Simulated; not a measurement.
Input of a run:

File input.yaml:

```yaml
crystal:
  lattice:
    - [3.20775807, 0.0, 0.0]
    - [0.0, 3.20775807, 0.0]
    - [0.0, 0.0, 3.20775807]
  atoms:
    - { symbol: Au, position: [0.0, 0.0, 0.0] }
    - { symbol: Mn, position: [0.5, 0.5, 0.5], spin: 3.0 }
hamiltonian:
  xc: pbesol
  pseudopotentials: { kind: paw }
magnetization:
  spin_polarized: true
  initial_magnetization: 3.0
  spin_locking: { lock_magnetization: hard }
kpoints:
  mp_grid: { grid: [7, 7, 7] }
scf:
  occupations: { method: fermi_dirac, width: 0.05 }
  lower_state_search: "off"
output:
  forces: true
  stress: true
  eigenvalues: true
```

Potentials or basis: built-in PAW.

Command:

```bash
$ dft run input.yaml --threads 2 --pin off --max-ram 5632MiB --backend cpu --events-out ev --progress --plain --runs-dir out
```

Problem. Predict the pressure.

Solution. -13.4 GPa.

Caveat: the total moment is fixed, so each spin has its own Fermi level; the PAW data sets come from PBE, with cores solved anew for the run's functional, which leaves a small shift of forces and pressure; the thresholds are loose for stress. Spin-orbit coupling is left out, which matters for the levels of Au.

Time and hardware: the PBEsol single point behind this (2 atoms in its input) needed 1.7 s on 2 threads of Intel Xeon Platinum 8375C (Ice Lake), with a peak memory of 0.33 GiB. The host was shared, so the time is rough. The program was a development build.
